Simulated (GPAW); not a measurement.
Runs of GPAW 26.7.0 on TiSi. Symmetry: Cmmm, No. 65, orthorhombic system. The conventional cell has a = 3.632 Å, b = 4.235 Å, c = 3.804 Å, α = 90.00°, β = 90.00°, γ = 90.00°. Ti (site symmetry mmm) has 8 Si at 2.63 to 2.85 Å and 4 Ti at 2.79 Å as nearest neighbours. Si (site symmetry mmm) is surrounded by 8 Ti at 2.63 to 2.85 Å and 4 Si at 2.79 Å. The cell comes from a database or a generator and needn't be the stable form of this composition.

```tsv
level	gap on the mesh (eV)	pressure (GPa)	relaxed volume (Å³/atom)
PBEsol+D3	none	-0.1	(a)
PBEsol+D3(BJ)+ATM	none	-0.1	13.63
PBEsol	none	0.0	(b)
PBEsol+D3(BJ)	none	0.0	13.51
PBEsol+D4	none	0.0	13.90
```

Alike in all rows: task relaxation of cell and atoms; potentials or basis PAW data sets generated in the run's folder for this functional, pw; no spin polarisation; cell relaxed; k mesh 8 × 8 × 6; cutoff (eV) 600; smearing fermi-dirac 0.05 eV.

Q: Estimate the missing entries.

A: (a) 13.66; (b) 14.11.

Caveats: the real-space grid changes only in steps as the cell moves; pairwise dispersion overbinds metals, which lowers pressure and volume (some runs).

A gap of «none» marks a metal or a gap under the smearing width.

Timing: 5 timed runs behind this (inputs of 2 atoms) took 98 s to 2.1 min of wall time each (median 1.9 min), on one thread of Arm Neoverse V2. Among them: PBEsol cell relaxation, 98 s; PBEsol+D3(BJ) cell relaxation, 2.1 min. This isn't a like-for-like benchmark. The hosts were shared with other jobs, which can slow a run.
